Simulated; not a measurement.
# EuO: the effect of functional

Crystal: EuO.

```
CELL_PARAMETERS angstrom
0.00000 2.55469 2.55469
2.55469 0.00000 2.55469
2.55469 2.55469 0.00000
ATOMIC_POSITIONS crystal
Eu 0.00000 0.00000 0.00000
O 0.50000 0.50000 0.50000
```

The cell isn't the ideal one: volume scaled by 0.98.

Alike in all runs:

```yaml
Program: an electronic-structure code
Task: single point
Potentials_or_basis: all-electron LAPW, scalar-relativistic
Basis_error_allowed: 0.001 eV/atom
k_mesh: 9 × 9 × 9
Occupations: fermi-dirac, width 0.05 eV
Spin: collinear spin, ferromagnetic start
Starting_moments: "[7.0, 0.0] μB"
```

```tsv
functional	cutoff	pressure (GPa)	moment (μB)
LDA	294 eV (chosen from the basis error)	?	?
PBEsol	295 eV (chosen from the basis error)	-7.6	6.96
r2SCAN	295 eV (chosen from the basis error)	-3.4	6.99
```

What does the run with functional LDA give?

Pressure -11.5 GPa; moment 6.91 μB.

Caveats: an open f shell can end in a state above the lowest; a cell with one magnetic atom can't hold antiferromagnetic order, which such compounds often take.

Wall-clock times with 2 atoms in the input: LDA single point, 6.1 s; PBEsol single point, 6.3 s; r2SCAN single point, 11 s. They ran on 2 threads of AMD EPYC 9R45 (Zen 5). Each time covers all that its run computed. The hosts were shared, and the program was a development build.
